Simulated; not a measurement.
## Notes on a calculation: LaOF

**The experiment.** The Crystallography Open Database holds a cell as deposited of trigonal LaOF (space group R-3m), temperature not stated (2015, doi:10.1039/c5dt04028k): a, c = 4.053, 20.220 Å, 15.98 Å³/atom.

The computed numbers are results of HSE06, scalar-relativistic (no spin polarisation) in a plane-wave PAW code at 420 eV, Γ-centred 6×6×6 mesh, 0.05 eV Gaussian smearing; PAW files: the program's generated set soft_2.

The chain of runs began from a cell as deposited in COD, expanded in volume.

The start, 1 % over the database's volume:

```xyz
6
Lattice="2.0332 1.1739 6.7624 -2.0332 1.1739 6.7624 0.0000 -2.3478 6.7624" Properties=species:S:1:pos:R:3 pbc="T T T"
La    0.0000    0.0000    4.9127
La    0.0000    0.0000   15.3744
O     0.0000    0.0000    2.4805
O     0.0000    0.0000   17.8067
F     0.0000    0.0000    7.5058
F     0.0000    0.0000   12.7813
```

The steps in volume:

```csv
run,level,k-mesh,kind,V (Å³/atom),P (GPa),E − E(final) (meV/atom),gap on the mesh (eV)
1,PBE,6×6×6,cell and atoms relaxed,16.21,-0.1,–,4.23
2,HSE06,6×6×6,fixed cell,16.21,-2.3,2.3,5.84
3,HSE06,6×6×6,"shape and atoms relaxed, volume fixed",15.97,-0.5,0.1,5.86
4,HSE06,6×6×6,"shape and atoms relaxed, volume fixed",15.91,0.0,0.0,5.86
```

The volume is at zero pressure for this level.

The final structure (symmetry read at 0.01 Å). It takes space group R-3m (No. 166, trigonal). Conventional cell: a = 4.042 Å, b = 4.042 Å, c = 20.238 Å, α = 90.00°, β = 90.00°, γ = 120.00°. La (site symmetry 3m) has 4 O at 2.39 to 2.42 Å and 4 F at 2.58 to 2.62 Å as nearest neighbours. O (site symmetry 3m) has 4 La at 2.39 to 2.42 Å as nearest neighbours. F (site symmetry 3m) is surrounded by 4 La at 2.58 to 2.62 Å and 3 F at 2.79 Å and 3 O at 2.90 Å. (Neighbours are counted to 15 % beyond the shortest distance.)

- At the final geometry the gap, band path included, is 5.86 eV.
- The runs in the table took roughly 40 core-minutes.

**Why it comes out so.**

Formal charges La³⁺, O²⁻, F⁻ balance and leave closed shells on every ion, so a band insulator is expected, and the gap is 5.86 eV.

Within 0.6 eV of the edges the projected states are 86 % O 2p at the top of the valence band and 70 % La 5d at the bottom of the conduction band. The lowest excitation takes an electron from O back to La, as in ionic insulators.

**Comparison.** The computed cell (4.042, 20.238 Å, 15.91 Å³/atom) differs from the database's by −0.5 % in volume, about −0.2 % in length. Agreement this close is partly luck: the calculation is for a static lattice, the crystal has zero-point motion and thermal expansion.

Scalar-relativistic only: spin–orbit splittings of the heavy atoms' levels are missing. Pressures of hybrids are less tightly converged.

Hardware for the timed run behind this: 4 threads of Arm Neoverse V1. The host was shared, and the program was a development build.
